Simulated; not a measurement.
Defects and dopants in GdSi3Ir

Calculated with a plane-wave PAW code (scalar-relativistic, PAW set soft_2), not measured. The host crystal, relaxed (Kohn–Sham gap 0.00 eV):

Space group I4mm (No. 107). a = 4.163 Å, b = 4.163 Å, c = 9.765 Å, α = 90.00°, β = 90.00°, γ = 90.00°
```csv
atom,site,symmetry,x,y,z
Gd,2a,4mm,0.0000,0.0000,0.0017
Ir,2a,4mm,0.0000,0.0000,0.3466
Si,2a,4mm,0.5000,0.5000,0.0842
Si,4b,2mm.,0.5000,0.0000,0.2345
```

Atoms are relaxed in small periodic supercells at the host's cell. Formation energies are those of the neutral defect, with atoms from and to the elements' standard states and no corrections; they are left out where an element with a U changes, an open 4f shell is known to end too high at times, atoms moved far or the cell holds a carrier in a band. Distances are those to the atoms of the nearest element, out to 1.25 times the shortest (mean and range); atoms of other elements can lie among them. They are left out where the atom moved off its site or the cell is too small to hold the shell. Moments under 0.05 μB aren't shown.

| defect | method | host atoms | formation energy (eV) | nearest element, host → defect (Å) | notes |
| --- | --- | --- | --- | --- | --- |
| Ca on a Si site | PBEsol | 20 | 2.62 | – | a |
| Pb on an Ir site | PBEsol | 20 | ? | ? | b |
| Si vacancy | PBEsol | 20 | 2.13 | 1 Ir: 2.32 → 2.24 | b |
| Ir vacancy | PBEsol | 20 | 3.71 | 5 Si: 2.35 (2.32 to 2.35) → 2.21 (2.18 to 2.23) | b |

Notes: a, atoms kept the symmetry of the start, so a distorted state could lie lower; b, one start alone.

Q: What does the calculation give for the withheld row?

A: formation energy (eV): 5.83; nearest element, host → defect (Å): 5 Si: 2.35 (2.32 to 2.35) → 2.65 (2.62 to 2.66).

Among the PBEsol rows the formation energy rises in the order Si vacancy (2.13), Ca on a Si site (2.62), Ir vacancy (3.71), Pb on an Ir site (5.83).

Caveats: Gd without a U keeps its half-filled shell, but its 4f levels lie too near the Fermi level; open f or d shells may hold a state above the lowest; small cells.

Wall times, where recorded: PBEsol single point (4 runs, 20 atoms), 7.2 to 12 s each; PBEsol cell relaxation (4 runs, 5 atoms), 57 to 93 s each; PBEsol relaxation (4 runs, 19 to 20 atoms), 48 s to 4.1 min each. They ran on 8 threads of various AMD EPYC and Arm Neoverse processors. Launch command: `dft run input.yaml --threads 8 --pin off --max-ram 14336MiB --backend cpu --events-out ev --progress --plain --runs-dir out`. Each time covers all that its run computed. The machines were shared, so the times are rough. The program was a development build.
